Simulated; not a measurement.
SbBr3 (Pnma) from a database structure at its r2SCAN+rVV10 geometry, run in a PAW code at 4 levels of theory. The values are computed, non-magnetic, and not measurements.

The PBE+SOC input:
```yaml
crystal:
  lattice:
    - [8.1219264501, 0.0, 0.0]
    - [0.0, 9.7700908912, 0.0]
    - [0.0, 0.0, 6.6982475393]
  atoms:
    - { symbol: Sb, position: [0.4852429188, 0.25, 0.4769357201] }
    - { symbol: Sb, position: [0.0147570812, 0.75, 0.9769357201] }
    - { symbol: Sb, position: [0.5147570812, 0.75, 0.5230642799] }
    - { symbol: Sb, position: [0.9852429188, 0.25, 0.0230642799] }
    - { symbol: Br, position: [0.3149591838, 0.935484206, 0.6411323433] }
    - { symbol: Br, position: [0.0671488832, 0.25, 0.6577276544] }
    - { symbol: Br, position: [0.1850408162, 0.064515794, 0.1411323433] }
    - { symbol: Br, position: [0.1850408162, 0.435484206, 0.1411323433] }
    - { symbol: Br, position: [0.4328511168, 0.75, 0.1577276544] }
    - { symbol: Br, position: [0.9328511168, 0.75, 0.3422723456] }
    - { symbol: Br, position: [0.6850408162, 0.064515794, 0.3588676567] }
    - { symbol: Br, position: [0.8149591838, 0.935484206, 0.8588676567] }
    - { symbol: Br, position: [0.6850408162, 0.435484206, 0.3588676567] }
    - { symbol: Br, position: [0.8149591838, 0.564515794, 0.8588676567] }
    - { symbol: Br, position: [0.3149591838, 0.564515794, 0.6411323433] }
    - { symbol: Br, position: [0.5671488832, 0.25, 0.8422723456] }
kpoints:
  mp_grid: { grid: [4, 4, 4] }
  band_path:
    path:
      - [0.0, 0.0, 0.0]
      - [0.5, 0.0, 0.0]
      - [0.5, 0.5, 0.0]
      - [0.0, 0.5, 0.0]
      - [0.0, 0.0, 0.5]
      - [0.5, 0.0, 0.5]
      - [0.5, 0.5, 0.5]
      - [0.0, 0.5, 0.5]
      - [-0.072917, 0.489583, 0.0]
    npoints: 1
hamiltonian:
  xc: pbe
scf:
  occupations: { method: fixed }
  n_extra_bands: 16
magnetization:
  noncollinear: true
  spin_orbit: true
output:
  forces: true
  stress: true
  eigenvalues: true
  write_density: true
  write_potential: true
  elf: true
  volumetric_format: npy
```

Main results, then, where recorded, the levels near the gap in eV from the Fermi energy (columns number the bands from 0), one row a point of the path (Γ, X, S, Y, Z, U, R, T, (-0.073, 0.490, 0)):
```
Crystal: 16 atoms, lattice volume = 531.519 Å³
Symmetry: 8 space group operations + 8 with time reversal
Magnetic group: BNS 62.442 (UNI 540)
```
```
Basis set: ecut = 420 eV, 10393 PW (Γ)
k-points: 27 of 64
SCF converged after 8 iterations
Free energy (F): -59359.379060 eV
Fermi energy:    2.922399 eV
--- Forces (eV/Å), atoms counted from 1 ---
  atom   1  Sb    -0.28458      0.00000    -0.04584
  atom   2  Sb      0.28458      0.00000    -0.04584
  atom   3  Sb      0.28458      0.00000      0.04584
  atom   4  Sb    -0.28458      0.00000      0.04584
  atom   5  Br    -0.11850      0.13077      0.07040
  atom   6  Br      0.06555      0.00000    -0.19444
  atom   7  Br      0.11850    -0.13077      0.07040
  atom   8  Br      0.11850      0.13077      0.07040
  atom   9  Br    -0.06555      0.00000    -0.19444
  atom  10  Br    -0.06555      0.00000      0.19444
  atom  11  Br      0.11850    -0.13077    -0.07040
  atom  12  Br    -0.11850      0.13077    -0.07040
  atom  13  Br      0.11850      0.13077    -0.07040
  atom  14  Br    -0.11850    -0.13077    -0.07040
  atom  15  Br    -0.11850    -0.13077      0.07040
  atom  16  Br      0.06555      0.00000      0.19444
--- Stress (GPa, compression-positive) ---
        1.859619       0.000000       0.000000
        0.000000       1.896465       0.000000
        0.000000       0.000000       2.144609
  P = ⅓ Tr σ = 1.9669 GPa (19.669 kbar)
```

PBE+SOC gives an indirect gap of 2.78 eV, from Y to Γ; the least direct gap is 2.90 eV at Γ.

r2SCAN. Against the first input these blocks differ (the band path and keys that only write files left aside):
```yaml
hamiltonian:
  xc: r2scan
scf:
  occupations: { method: fixed }
  n_extra_bands: 8
```
(magnetization left out)

```
Basis set: ecut = 500 eV, 13527 PW (Γ)
k-points: 27 of 64
SCF converged after 7 iterations
Free energy (F): -59521.643429 eV
Fermi energy:    2.529286 eV
--- Forces (eV/Å), atoms counted from 1 ---
  atom   1  Sb      0.03880      0.00000      0.01306
  atom   2  Sb    -0.03880      0.00000      0.01306
  atom   3  Sb    -0.03880      0.00000    -0.01306
  atom   4  Sb      0.03880      0.00000    -0.01306
  atom   5  Br      0.01708    -0.01835    -0.00782
  atom   6  Br    -0.00593      0.00000      0.02715
  atom   7  Br    -0.01708      0.01835    -0.00782
  atom   8  Br    -0.01708    -0.01835    -0.00782
  atom   9  Br      0.00593      0.00000      0.02715
  atom  10  Br      0.00593      0.00000    -0.02715
  atom  11  Br    -0.01708      0.01835      0.00782
  atom  12  Br      0.01708    -0.01835      0.00782
  atom  13  Br    -0.01708    -0.01835      0.00782
  atom  14  Br      0.01708      0.01835      0.00782
  atom  15  Br      0.01708      0.01835    -0.00782
  atom  16  Br    -0.00593      0.00000    -0.02715
--- Stress (GPa, compression-positive) ---
        0.757338       0.000000       0.000000
        0.000000       0.744873       0.000000
        0.000000       0.000000       0.735231
  P = ⅓ Tr σ = 0.7458 GPa (7.458 kbar)
```
```tsv
band_69	band_70	band_71	band_72	band_73	band_74
-0.225	-0.218	-0.142	3.284	3.760	3.884
-0.331	-0.164	-0.164	3.697	3.697	3.701
-0.134	-0.134	-0.134	3.769	3.769	3.769
-0.228	0.000	0.000	3.621	3.621	3.639
-0.374	-0.288	-0.288	3.537	3.537	3.680
-0.320	-0.294	-0.294	3.629	3.629	3.681
-0.293	-0.293	-0.293	3.442	3.442	3.442
-0.429	-0.326	-0.326	3.369	3.369	3.637
-0.230	-0.002	-0.001	3.621	3.628	3.643
```

With r2SCAN the valence top lies at Y and the conduction bottom at Γ, 3.28 eV higher; the smallest vertical gap, at Γ, is 3.43 eV. With the atoms held, the mean pressure is +0.75 GPa (compression positive).

Q: In the first input these blocks are replaced (the band path and keys that only write files left aside):
```yaml
kpoints:
  mp_grid: { grid: [2, 2, 2] }
hamiltonian:
  xc: hse06
scf:
  occupations: { method: fixed }
  n_extra_bands: 8
```
(magnetization left out)
What comes out?

A:
```
Basis set: ecut = 420 eV, 10393 PW (Γ)
k-points: 8
Exchange kernel: α = 0.2500, screened, ω = 0.2079 Å⁻¹, Wigner–Seitz truncation, v(0) = 1029.5381 eV·Å³, q-mesh 2×2×2
hybrid outer 1: dexx = +5.205e-2 eV, tail = 3.01e-4 eV
hybrid outer 2: dexx = +6.311e-6 eV, tail = 1.05e-7 eV, Δε = 9.91e-4 eV, ΔF = 4.01e-3 eV/Å
hybrid outer 3: dexx = +5.650e-9 eV, tail = 4.84e-9 eV, Δε = 2.41e-5 eV, ΔF = 3.15e-4 eV/Å
hybrid SCF converged: 3 outer / 16 inner (+3 warm-up)
Free energy (F): -59384.759523 eV
Fermi energy:    2.234056 eV
--- Forces (eV/Å), atoms counted from 1 ---
  atom   1  Sb      0.21474      0.00000      0.07154
  atom   2  Sb    -0.21474      0.00000      0.07154
  atom   3  Sb    -0.21474      0.00000    -0.07154
  atom   4  Sb      0.21474      0.00000    -0.07154
  atom   5  Br      0.11779    -0.12590    -0.06696
  atom   6  Br    -0.02140      0.00000      0.18480
  atom   7  Br    -0.11779      0.12590    -0.06696
  atom   8  Br    -0.11779    -0.12590    -0.06696
  atom   9  Br      0.02140      0.00000      0.18480
  atom  10  Br      0.02140      0.00000    -0.18480
  atom  11  Br    -0.11779      0.12590      0.06696
  atom  12  Br      0.11779    -0.12590      0.06696
  atom  13  Br    -0.11779    -0.12590      0.06696
  atom  14  Br      0.11779      0.12590      0.06696
  atom  15  Br      0.11779      0.12590    -0.06696
  atom  16  Br    -0.02140      0.00000    -0.18480
--- Stress (GPa, compression-positive) ---
        0.809946       0.000000       0.000000
        0.000000       0.576750       0.000000
        0.000000       0.000000       0.633106
  P = ⅓ Tr σ = 0.6733 GPa (6.733 kbar)
```
```tsv
band_69	band_70	band_71	band_72	band_73	band_74
-0.371	-0.204	-0.121	3.794	4.348	4.416
-0.393	-0.242	-0.242	4.221	4.221	4.270
-0.202	-0.202	-0.202	4.327	4.327	4.327
-0.343	0.000	0.000	4.163	4.163	4.176
-0.445	-0.392	-0.392	4.079	4.079	4.233
-0.433	-0.341	-0.341	4.163	4.163	4.214
-0.352	-0.352	-0.352	3.970	3.970	3.970
-0.524	-0.337	-0.337	3.896	3.896	4.178
-0.344	-0.006	-0.005	4.164	4.171	4.180
```
HSE06 gives an indirect gap of 3.79 eV, from Y to Γ; the least direct gap is 3.91 eV at Γ. With the atoms held, the mean pressure is +0.7 GPa (compression positive). The stress of a hybrid is loosely converged here.

Q: Another run on the same cell gave
```
Basis set: ecut = 420 eV, 10393 PW (Γ)
k-points: 8
hybrid outer 1: dexx = +7.967e-2 eV, tail = 3.50e-4 eV
hybrid outer 2: dexx = +9.744e-6 eV, tail = 1.85e-7 eV, Δε = 1.15e-3 eV, ΔF = 7.61e-3 eV/Å
hybrid outer 3: dexx = +9.695e-9 eV, tail = 5.52e-9 eV, Δε = 6.92e-5 eV, ΔF = 2.12e-4 eV/Å
hybrid SCF converged: 3 outer / 14 inner (+3 warm-up)
Free energy (F): -59380.496371 eV
Fermi energy:    1.873474 eV
--- Forces (eV/Å), atoms counted from 1 ---
  atom   1  Sb      0.23142      0.00000      0.07161
  atom   2  Sb    -0.23142      0.00000      0.07161
  atom   3  Sb    -0.23142      0.00000    -0.07161
  atom   4  Sb      0.23142      0.00000    -0.07161
  atom   5  Br      0.12412    -0.13346    -0.07068
  atom   6  Br    -0.02456      0.00000      0.19612
  atom   7  Br    -0.12412      0.13346    -0.07068
  atom   8  Br    -0.12412    -0.13346    -0.07068
  atom   9  Br      0.02456      0.00000      0.19612
  atom  10  Br      0.02456      0.00000    -0.19612
  atom  11  Br    -0.12412      0.13346      0.07068
  atom  12  Br      0.12412    -0.13346      0.07068
  atom  13  Br    -0.12412    -0.13346      0.07068
  atom  14  Br      0.12412      0.13346      0.07068
  atom  15  Br      0.12412      0.13346    -0.07068
  atom  16  Br    -0.02456      0.00000    -0.19612
--- Stress (GPa, compression-positive) ---
        0.735730       0.000000       0.000000
        0.000000       0.503805       0.000000
        0.000000       0.000000       0.541193
  P = ⅓ Tr σ = 0.5936 GPa (5.936 kbar)
```
```tsv
band_69	band_70	band_71	band_72	band_73	band_74
-0.391	-0.208	-0.119	4.491	5.066	5.127
-0.403	-0.254	-0.254	4.926	4.926	4.980
-0.212	-0.212	-0.212	5.039	5.039	5.039
-0.358	0.000	0.000	4.872	4.872	4.881
-0.466	-0.397	-0.397	4.785	4.785	4.945
-0.445	-0.347	-0.347	4.871	4.871	4.921
-0.362	-0.362	-0.362	4.673	4.673	4.673
-0.538	-0.340	-0.340	4.599	4.599	4.888
-0.359	-0.006	-0.005	4.873	4.880	4.884
```
Which level of theory gave it?

A: It is PBE0, judged by the exchange loop and the size of the gap (a near hybrid could fit too), on 2×2×2; the blocks that differ from the first input, but for the band path:
```yaml
kpoints:
  mp_grid: { grid: [2, 2, 2] }
hamiltonian:
  xc: pbe0
scf:
  occupations: { method: fixed }
  n_extra_bands: 8
```
(magnetization left out)
With PBE0 the valence top lies at Y and the conduction bottom at Γ, 4.49 eV higher; the smallest vertical gap, at Γ, is 4.61 eV. The mean pressure at these positions is +0.6 GPa, compression counted positive. (The program warns that its thresholds are loose for a hybrid's stress.)

The hybrids run on coarser meshes, which limits their stresses and small splittings of levels.

Totals of different functionals, or with and without spin-orbit coupling, can't be compared.

Only the levels marked +SOC include spin-orbit coupling.

Run times: 7 timed runs behind this (inputs of 16 atoms) needed 21 s to 2.9 min of wall time each (median 64 s), on one NVIDIA H100 GPU, with 2 threads of AMD EPYC 7R13 (Zen 3). For example: r2SCAN single point, 21 s; PBE band structure, 47 s; PBE0 single point, 64 s; HSE06 single point, 2 min; r2SCAN+rVV10 relaxation, 2.6 min. Each time covers all that its run computed. The hosts were shared with other jobs. The program was a development build.
